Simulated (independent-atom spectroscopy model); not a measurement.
## Data sheet for Sr₂CoWO₆ from an independent-atom model

Density 6.915 g/cm³ (from a cell in the Crystallography Open Database); formula mass 514 g/mol; mass fractions Sr 34.1 %, Co 11.5 %, W 35.8 %, O 18.7 %.

**Neutron scattering length density.** Calculated from tabulated bound coherent scattering lengths (real part) and cross sections, with absorption scaled as 1/v; nuclear scattering only.

Wavelength 2.5 Å.

* Scattering length density: 4.55 × 10⁻⁶ Å⁻²
* Critical q: 0.0151 Å⁻¹
* Absorption coefficient: 0.654 cm⁻¹
* Incoherent coefficient: 0.0531 cm⁻¹
* N × coherent cross section (no crystal structure): 0.336 cm⁻¹
* 1/e length, absorption and incoherent: 14.1 mm
* X-ray scattering length density at Cu Kα (rₑNΣf₁, Henke): 49.6 × 10⁻⁶ Å⁻²

**Ion backscattering.** Simulated ion backscattering from a thin film (Rutherford cross sections with L'Ecuyer screening, mean atomic weights, no energy loss or resonances); ideal resolution, and atoms about as light as the ion give no peak.

Conditions: 0.2 MeV ¹H ions, scattering angle 165°.

| energy (keV) | assignment | relative intensity | kinematic factor | cross section (b/sr) |
| --- | --- | --- | --- | --- |
| 156.1 | O | 7.5 | 0.7805 | 2.12 |
| 187.0 | Co | 14.1 | 0.9350 | 23.9 |
| 191.2 | Sr | 55.3 | 0.9558 | 46.9 |
| 195.7 | W | 100.0 | 0.9787 | 170 |
